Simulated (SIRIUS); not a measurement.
# GeSe (Fm-3m) in SIRIUS: notebook, part 3 of 4

SIRIUS 7.12.0. The steps go on from the part before.

### Step 5. Equation of state, PBEsol, 22.15 Å³/atom

The input, sirius.json:

```json
{
  "control": {
    "processing_unit": "cpu",
    "std_evp_solver_name": "lapack",
    "gen_evp_solver_name": "lapack",
    "verbosity": 2,
    "print_forces": false,
    "ortho_rf": true,
    "use_second_variation": true,
    "rmt_max": 3.0,
    "num_bands_to_print": 24,
    "save_wf": true
  },
  "parameters": {
    "electronic_structure_method": "full_potential_lapwlo",
    "xc_functionals": ["XC_GGA_X_PBE_SOL", "XC_GGA_C_PBE_SOL"],
    "core_relativity": "dirac",
    "valence_relativity": "iora",
    "num_fv_states": 29,
    "smearing": "fermi_dirac",
    "smearing_width": 0.0018374661,
    "pw_cutoff": 20,
    "gk_cutoff": 3.5,
    "lmax_apw": 10,
    "lmax_rho": 8,
    "lmax_pot": 8,
    "num_mag_dims": 0,
    "auto_rmt": 0,
    "ngridk": [8, 8, 8],
    "shiftk": [0, 0, 0],
    "num_dft_iter": 80,
    "energy_tol": 1e-07,
    "density_tol": 1e-05,
    "use_symmetry": true
  },
  "settings": {"tol_ne": 1e-10},
  "iterative_solver": {"type": "exact"},
  "mixer": {"type": "anderson", "beta": 0.5, "max_history": 8},
  "unit_cell": {
    "lattice_vectors": [[0.0, 5.307208242, 5.307208242], [5.307208242, 0.0, 5.307208242], [5.307208242, 5.307208242, 0.0]],
    "atom_types": ["Ge", "Se"],
    "atom_files": {"Ge": "Ge.json", "Se": "Se.json"},
    "atoms": {"Ge": [[0.0, 0.0, 0.0]], "Se": [[0.5, 0.5, 0.5]]}
  }
}
```

The input, Ge.json:

```json
{
  "name": "germanium",
  "symbol": "Ge",
  "number": 32,
  "mass": 72.64,
  "rmin": 1e-06,
  "rmt": 2.4,
  "nrmt": 800,
  "rinf": 16.93,
  "core": "1s2s2p",
  "valence": [
    {"basis": [{"enu": -0.02, "dme": 0, "n": 0, "auto": 0}, {"enu": -0.02, "dme": 1, "n": 0, "auto": 0}]},
    {"l": 0, "n": 1, "basis": [{"enu": -0.0147, "dme": 0, "n": 0, "auto": 0}]},
    {"l": 1, "n": 2, "basis": [{"enu": 0.08, "dme": 0, "n": 0, "auto": 0}]},
    {"l": 2, "n": 3, "basis": [{"enu": 0.08, "dme": 0, "n": 0, "auto": 0}]},
    {"l": 3, "n": 4, "basis": [{"enu": 0.08, "dme": 0, "n": 0, "auto": 0}]}
  ],
  "lo": [
    {
      "l": 0,
      "basis": [{"enu": -0.0147, "dme": 0, "n": 0, "auto": 0}, {"enu": -0.0147, "dme": 1, "n": 0, "auto": 0}]
    },
    {
      "l": 0,
      "basis": [{"enu": -0.0147, "dme": 1, "n": 0, "auto": 0}, {"enu": -0.0147, "dme": 2, "n": 0, "auto": 0}]
    },
    {
      "l": 0,
      "basis": [{"enu": -5.9205, "dme": 0, "n": 3, "auto": 1}, {"enu": -5.9205, "dme": 1, "n": 3, "auto": 1}]
    },
    {
      "l": 0,
      "basis": [{"enu": -0.0147, "dme": 0, "n": 0, "auto": 0}, {"enu": 2.0686, "dme": 0, "n": 0, "auto": 0}]
    },
    {"l": 1, "basis": [{"enu": 0.08, "dme": 0, "n": 0, "auto": 0}, {"enu": 0.08, "dme": 1, "n": 0, "auto": 0}]},
    {
      "l": 1,
      "basis": [{"enu": -4.0066, "dme": 0, "n": 3, "auto": 1}, {"enu": -4.0066, "dme": 1, "n": 3, "auto": 1}]
    },
    {
      "l": 1,
      "basis": [{"enu": -4.0066, "dme": 1, "n": 3, "auto": 1}, {"enu": 0.08, "dme": 0, "n": 0, "auto": 0}]
    },
    {"l": 1, "basis": [{"enu": 0.08, "dme": 0, "n": 0, "auto": 0}, {"enu": 3.2744, "dme": 0, "n": 0, "auto": 0}]},
    {"l": 2, "basis": [{"enu": 0.08, "dme": 0, "n": 0, "auto": 0}, {"enu": 0.08, "dme": 1, "n": 0, "auto": 0}]},
    {
      "l": 2,
      "basis": [{"enu": -0.8592, "dme": 0, "n": 3, "auto": 1}, {"enu": -0.8592, "dme": 1, "n": 3, "auto": 1}]
    },
    {
      "l": 2,
      "basis": [{"enu": -0.8592, "dme": 1, "n": 3, "auto": 1}, {"enu": 0.08, "dme": 0, "n": 0, "auto": 0}]
    },
    {"l": 2, "basis": [{"enu": 0.08, "dme": 0, "n": 0, "auto": 0}, {"enu": 3.6911, "dme": 0, "n": 0, "auto": 0}]},
    {"l": 3, "basis": [{"enu": 0.08, "dme": 0, "n": 0, "auto": 0}, {"enu": 0.08, "dme": 1, "n": 0, "auto": 0}]},
    {"l": 3, "basis": [{"enu": 0.08, "dme": 0, "n": 0, "auto": 0}, {"enu": 3.1008, "dme": 0, "n": 0, "auto": 0}]}
  ],
  "free_atom": [... radial grid and density of the free atom, the start of the SCF ...]
}
```

The input, Se.json:

```json
{
  "name": "selenium",
  "symbol": "Se",
  "number": 34,
  "mass": 78.96,
  "rmin": 1e-06,
  "rmt": 2.4,
  "nrmt": 800,
  "rinf": 13.6,
  "core": "1s2s2p3s",
  "valence": [
    {"basis": [{"enu": -0.02, "dme": 0, "n": 0, "auto": 0}, {"enu": -0.02, "dme": 1, "n": 0, "auto": 0}]},
    {"l": 0, "n": 1, "basis": [{"enu": -0.0683, "dme": 0, "n": 0, "auto": 0}]},
    {"l": 1, "n": 2, "basis": [{"enu": 0.08, "dme": 0, "n": 0, "auto": 0}]},
    {"l": 2, "n": 3, "basis": [{"enu": 0.08, "dme": 0, "n": 0, "auto": 0}]},
    {"l": 3, "n": 4, "basis": [{"enu": 0.08, "dme": 0, "n": 0, "auto": 0}]}
  ],
  "lo": [
    {
      "l": 0,
      "basis": [{"enu": -0.0683, "dme": 0, "n": 0, "auto": 0}, {"enu": -0.0683, "dme": 1, "n": 0, "auto": 0}]
    },
    {
      "l": 0,
      "basis": [{"enu": -0.0683, "dme": 1, "n": 0, "auto": 0}, {"enu": -0.0683, "dme": 2, "n": 0, "auto": 0}]
    },
    {
      "l": 0,
      "basis": [{"enu": -0.0683, "dme": 0, "n": 0, "auto": 0}, {"enu": 2.015, "dme": 0, "n": 0, "auto": 0}]
    },
    {"l": 1, "basis": [{"enu": 0.08, "dme": 0, "n": 0, "auto": 0}, {"enu": 0.08, "dme": 1, "n": 0, "auto": 0}]},
    {
      "l": 1,
      "basis": [{"enu": -5.2806, "dme": 0, "n": 3, "auto": 1}, {"enu": -5.2806, "dme": 1, "n": 3, "auto": 1}]
    },
    {
      "l": 1,
      "basis": [{"enu": -5.2806, "dme": 1, "n": 3, "auto": 1}, {"enu": 0.08, "dme": 0, "n": 0, "auto": 0}]
    },
    {"l": 1, "basis": [{"enu": 0.08, "dme": 0, "n": 0, "auto": 0}, {"enu": 3.2744, "dme": 0, "n": 0, "auto": 0}]},
    {"l": 2, "basis": [{"enu": 0.08, "dme": 0, "n": 0, "auto": 0}, {"enu": 0.08, "dme": 1, "n": 0, "auto": 0}]},
    {
      "l": 2,
      "basis": [{"enu": -1.6395, "dme": 0, "n": 3, "auto": 1}, {"enu": -1.6395, "dme": 1, "n": 3, "auto": 1}]
    },
    {
      "l": 2,
      "basis": [{"enu": -1.6395, "dme": 1, "n": 3, "auto": 1}, {"enu": 0.08, "dme": 0, "n": 0, "auto": 0}]
    },
    {"l": 2, "basis": [{"enu": 0.08, "dme": 0, "n": 0, "auto": 0}, {"enu": 3.6911, "dme": 0, "n": 0, "auto": 0}]},
    {"l": 3, "basis": [{"enu": 0.08, "dme": 0, "n": 0, "auto": 0}, {"enu": 0.08, "dme": 1, "n": 0, "auto": 0}]},
    {"l": 3, "basis": [{"enu": 0.08, "dme": 0, "n": 0, "auto": 0}, {"enu": 3.1008, "dme": 0, "n": 0, "auto": 0}]}
  ],
  "free_atom": [... radial grid and density of the free atom, the start of the SCF ...]
}
```

The input, sirius_start.json:

```json
{
  "control": {
    "processing_unit": "cpu",
    "std_evp_solver_name": "lapack",
    "gen_evp_solver_name": "lapack",
    "verbosity": 1,
    "print_forces": false,
    "ortho_rf": true,
    "use_second_variation": true,
    "rmt_max": 3.0,
    "num_bands_to_print": 24,
    "save_wf": false
  },
  "parameters": {
    "electronic_structure_method": "full_potential_lapwlo",
    "xc_functionals": ["XC_LDA_X", "XC_LDA_C_PW"],
    "core_relativity": "dirac",
    "valence_relativity": "iora",
    "num_fv_states": 29,
    "smearing": "fermi_dirac",
    "smearing_width": 0.0055123983,
    "pw_cutoff": 20,
    "gk_cutoff": 2.8,
    "lmax_apw": 10,
    "lmax_rho": 8,
    "lmax_pot": 8,
    "num_mag_dims": 0,
    "auto_rmt": 0,
    "ngridk": [3, 3, 3],
    "shiftk": [0, 0, 0],
    "num_dft_iter": 30,
    "energy_tol": 0.01,
    "density_tol": 0.05,
    "use_symmetry": true
  },
  "settings": {"tol_ne": 1e-10},
  "iterative_solver": {"type": "exact"},
  "mixer": {"type": "anderson", "beta": 0.5, "max_history": 8},
  "unit_cell": {
    "lattice_vectors": [[0.0, 5.307208242, 5.307208242], [5.307208242, 0.0, 5.307208242], [5.307208242, 5.307208242, 0.0]],
    "atom_types": ["Ge", "Se"],
    "atom_files": {"Ge": "Ge.json", "Se": "Se.json"},
    "atoms": {"Ge": [[0.0, 0.0, 0.0]], "Se": [[0.5, 0.5, 0.5]]}
  }
}
```

On the command line:

```bash
$ OMP_NUM_THREADS=1 sirius.scf --input=sirius_start.json --output=start.json
$ OMP_NUM_THREADS=1 sirius.scf --input=sirius.json --output=output.json --task=1
```

It took 42 s on 1 thread of Arm Neoverse V2, shared host; peak memory 0.44 GiB.

It converged, with:

- Free energy: -123162.7352 eV
- Band gap on the k mesh: 0.20 eV, direct
- All electrons inside the program's atomic spheres: Se 32.45; Ge 30.26 (radii Ge 2.4, Se 2.4 bohr)

### Step 6. Equation of state, PBEsol, 22.59 Å³/atom (volume scaled by 1.02)

sirius.json, as its differences from that of step 5:

```diff
@@ -39,3 +39,3 @@
   "unit_cell": {
-    "lattice_vectors": [[0.0, 5.307208242, 5.307208242], [5.307208242, 0.0, 5.307208242], [5.307208242, 5.307208242, 0.0]],
+    "lattice_vectors": [[0.0, 5.3423563408, 5.3423563408], [5.3423563408, 0.0, 5.3423563408], [5.3423563408, 5.3423563408, 0.0]],
     "atom_types": ["Ge", "Se"],
```

The input, Ge.json:

```json
{
  "name": "germanium",
  "symbol": "Ge",
  "number": 32,
  "mass": 72.64,
  "rmin": 1e-06,
  "rmt": 2.4,
  "nrmt": 800,
  "rinf": 16.93,
  "core": "1s2s2p",
  "valence": [
    {"basis": [{"enu": -0.03, "dme": 0, "n": 0, "auto": 0}, {"enu": -0.03, "dme": 1, "n": 0, "auto": 0}]},
    {"l": 0, "n": 1, "basis": [{"enu": -0.0247, "dme": 0, "n": 0, "auto": 0}]},
    {"l": 1, "n": 2, "basis": [{"enu": 0.07, "dme": 0, "n": 0, "auto": 0}]},
    {"l": 2, "n": 3, "basis": [{"enu": 0.07, "dme": 0, "n": 0, "auto": 0}]},
    {"l": 3, "n": 4, "basis": [{"enu": 0.07, "dme": 0, "n": 0, "auto": 0}]}
  ],
  "lo": [
    {
      "l": 0,
      "basis": [{"enu": -0.0247, "dme": 0, "n": 0, "auto": 0}, {"enu": -0.0247, "dme": 1, "n": 0, "auto": 0}]
    },
    {
      "l": 0,
      "basis": [{"enu": -0.0247, "dme": 1, "n": 0, "auto": 0}, {"enu": -0.0247, "dme": 2, "n": 0, "auto": 0}]
    },
    {
      "l": 0,
      "basis": [{"enu": -5.9305, "dme": 0, "n": 3, "auto": 1}, {"enu": -5.9305, "dme": 1, "n": 3, "auto": 1}]
    },
    {
      "l": 0,
      "basis": [{"enu": -0.0247, "dme": 0, "n": 0, "auto": 0}, {"enu": 2.0586, "dme": 0, "n": 0, "auto": 0}]
    },
    {"l": 1, "basis": [{"enu": 0.07, "dme": 0, "n": 0, "auto": 0}, {"enu": 0.07, "dme": 1, "n": 0, "auto": 0}]},
    {
      "l": 1,
      "basis": [{"enu": -4.0166, "dme": 0, "n": 3, "auto": 1}, {"enu": -4.0166, "dme": 1, "n": 3, "auto": 1}]
    },
    {
      "l": 1,
      "basis": [{"enu": -4.0166, "dme": 1, "n": 3, "auto": 1}, {"enu": 0.07, "dme": 0, "n": 0, "auto": 0}]
    },
    {"l": 1, "basis": [{"enu": 0.07, "dme": 0, "n": 0, "auto": 0}, {"enu": 3.2644, "dme": 0, "n": 0, "auto": 0}]},
    {"l": 2, "basis": [{"enu": 0.07, "dme": 0, "n": 0, "auto": 0}, {"enu": 0.07, "dme": 1, "n": 0, "auto": 0}]},
    {
      "l": 2,
      "basis": [{"enu": -0.8692, "dme": 0, "n": 3, "auto": 1}, {"enu": -0.8692, "dme": 1, "n": 3, "auto": 1}]
    },
    {
      "l": 2,
      "basis": [{"enu": -0.8692, "dme": 1, "n": 3, "auto": 1}, {"enu": 0.07, "dme": 0, "n": 0, "auto": 0}]
    },
    {"l": 2, "basis": [{"enu": 0.07, "dme": 0, "n": 0, "auto": 0}, {"enu": 3.6811, "dme": 0, "n": 0, "auto": 0}]},
    {"l": 3, "basis": [{"enu": 0.07, "dme": 0, "n": 0, "auto": 0}, {"enu": 0.07, "dme": 1, "n": 0, "auto": 0}]},
    {"l": 3, "basis": [{"enu": 0.07, "dme": 0, "n": 0, "auto": 0}, {"enu": 3.0908, "dme": 0, "n": 0, "auto": 0}]}
  ],
  "free_atom": [... radial grid and density of the free atom, the start of the SCF ...]
}
```

The input, Se.json:

```json
{
  "name": "selenium",
  "symbol": "Se",
  "number": 34,
  "mass": 78.96,
  "rmin": 1e-06,
  "rmt": 2.4,
  "nrmt": 800,
  "rinf": 13.6,
  "core": "1s2s2p3s",
  "valence": [
    {"basis": [{"enu": -0.03, "dme": 0, "n": 0, "auto": 0}, {"enu": -0.03, "dme": 1, "n": 0, "auto": 0}]},
    {"l": 0, "n": 1, "basis": [{"enu": -0.0783, "dme": 0, "n": 0, "auto": 0}]},
    {"l": 1, "n": 2, "basis": [{"enu": 0.07, "dme": 0, "n": 0, "auto": 0}]},
    {"l": 2, "n": 3, "basis": [{"enu": 0.07, "dme": 0, "n": 0, "auto": 0}]},
    {"l": 3, "n": 4, "basis": [{"enu": 0.07, "dme": 0, "n": 0, "auto": 0}]}
  ],
  "lo": [
    {
      "l": 0,
      "basis": [{"enu": -0.0783, "dme": 0, "n": 0, "auto": 0}, {"enu": -0.0783, "dme": 1, "n": 0, "auto": 0}]
    },
    {
      "l": 0,
      "basis": [{"enu": -0.0783, "dme": 1, "n": 0, "auto": 0}, {"enu": -0.0783, "dme": 2, "n": 0, "auto": 0}]
    },
    {
      "l": 0,
      "basis": [{"enu": -0.0783, "dme": 0, "n": 0, "auto": 0}, {"enu": 2.005, "dme": 0, "n": 0, "auto": 0}]
    },
    {"l": 1, "basis": [{"enu": 0.07, "dme": 0, "n": 0, "auto": 0}, {"enu": 0.07, "dme": 1, "n": 0, "auto": 0}]},
    {
      "l": 1,
      "basis": [{"enu": -5.2906, "dme": 0, "n": 3, "auto": 1}, {"enu": -5.2906, "dme": 1, "n": 3, "auto": 1}]
    },
    {
      "l": 1,
      "basis": [{"enu": -5.2906, "dme": 1, "n": 3, "auto": 1}, {"enu": 0.07, "dme": 0, "n": 0, "auto": 0}]
    },
    {"l": 1, "basis": [{"enu": 0.07, "dme": 0, "n": 0, "auto": 0}, {"enu": 3.2644, "dme": 0, "n": 0, "auto": 0}]},
    {"l": 2, "basis": [{"enu": 0.07, "dme": 0, "n": 0, "auto": 0}, {"enu": 0.07, "dme": 1, "n": 0, "auto": 0}]},
    {
      "l": 2,
      "basis": [{"enu": -1.6495, "dme": 0, "n": 3, "auto": 1}, {"enu": -1.6495, "dme": 1, "n": 3, "auto": 1}]
    },
    {
      "l": 2,
      "basis": [{"enu": -1.6495, "dme": 1, "n": 3, "auto": 1}, {"enu": 0.07, "dme": 0, "n": 0, "auto": 0}]
    },
    {"l": 2, "basis": [{"enu": 0.07, "dme": 0, "n": 0, "auto": 0}, {"enu": 3.6811, "dme": 0, "n": 0, "auto": 0}]},
    {"l": 3, "basis": [{"enu": 0.07, "dme": 0, "n": 0, "auto": 0}, {"enu": 0.07, "dme": 1, "n": 0, "auto": 0}]},
    {"l": 3, "basis": [{"enu": 0.07, "dme": 0, "n": 0, "auto": 0}, {"enu": 3.0908, "dme": 0, "n": 0, "auto": 0}]}
  ],
  "free_atom": [... radial grid and density of the free atom, the start of the SCF ...]
}
```

sirius_start.json, as its differences from that of step 5:

```diff
@@ -39,3 +39,3 @@
   "unit_cell": {
-    "lattice_vectors": [[0.0, 5.307208242, 5.307208242], [5.307208242, 0.0, 5.307208242], [5.307208242, 5.307208242, 0.0]],
+    "lattice_vectors": [[0.0, 5.3423563408, 5.3423563408], [5.3423563408, 0.0, 5.3423563408], [5.3423563408, 5.3423563408, 0.0]],
     "atom_types": ["Ge", "Se"],
```

Potentials or basis: all-electron FP-LAPW, apw+lo standard.

On the command line:

```bash
$ OMP_NUM_THREADS=1 sirius.scf --input=sirius_start.json --output=start.json
$ OMP_NUM_THREADS=1 sirius.scf --input=sirius.json --output=output.json --task=1
```

Run time: 44 s. Hardware: 1 thread of Arm Neoverse V2, shared host; peak memory 0.45 GiB.

Results (log left out):

```yaml
Free_energy: -123162.7219 eV
Band_gap_on_the_k_mesh: 0.14 eV, direct
All_electrons_inside_the_program's_atomic_spheres: Se 32.43; Ge 30.24 (radii Ge 2.4, Se 2.4 bohr)
```

### Step 7. Equation of state, PBEsol, 23.04 Å³/atom (volume scaled by 1.04)

sirius.json, as its differences from that of step 6:

```diff
@@ -39,3 +39,3 @@
   "unit_cell": {
-    "lattice_vectors": [[0.0, 5.3423563408, 5.3423563408], [5.3423563408, 0.0, 5.3423563408], [5.3423563408, 5.3423563408, 0.0]],
+    "lattice_vectors": [[0.0, 5.3770479385, 5.3770479385], [5.3770479385, 0.0, 5.3770479385], [5.3770479385, 5.3770479385, 0.0]],
     "atom_types": ["Ge", "Se"],
```

Ge.json is that of step 6.

Se.json is that of step 6.

sirius_start.json, as its differences from that of step 6:

```diff
@@ -39,3 +39,3 @@
   "unit_cell": {
-    "lattice_vectors": [[0.0, 5.3423563408, 5.3423563408], [5.3423563408, 0.0, 5.3423563408], [5.3423563408, 5.3423563408, 0.0]],
+    "lattice_vectors": [[0.0, 5.3770479385, 5.3770479385], [5.3770479385, 0.0, 5.3770479385], [5.3770479385, 5.3770479385, 0.0]],
     "atom_types": ["Ge", "Se"],
```

On the command line:

```bash
$ OMP_NUM_THREADS=1 sirius.scf --input=sirius_start.json --output=start.json
$ OMP_NUM_THREADS=1 sirius.scf --input=sirius.json --output=output.json --task=1
```

Wall time 43 s (1 thread of Arm Neoverse V2, shared host); peak memory 0.45 GiB.

The run converged. Its results:

| Property | Result |
| --- | --- |
| Free energy | -123162.7022 eV |
| Band gap on the k mesh | 0.07 eV, direct |
| All electrons inside the program's atomic spheres | Se 32.42; Ge 30.23 (radii Ge 2.4, Se 2.4 bohr) |

(Part 3 of 4 ends here.)
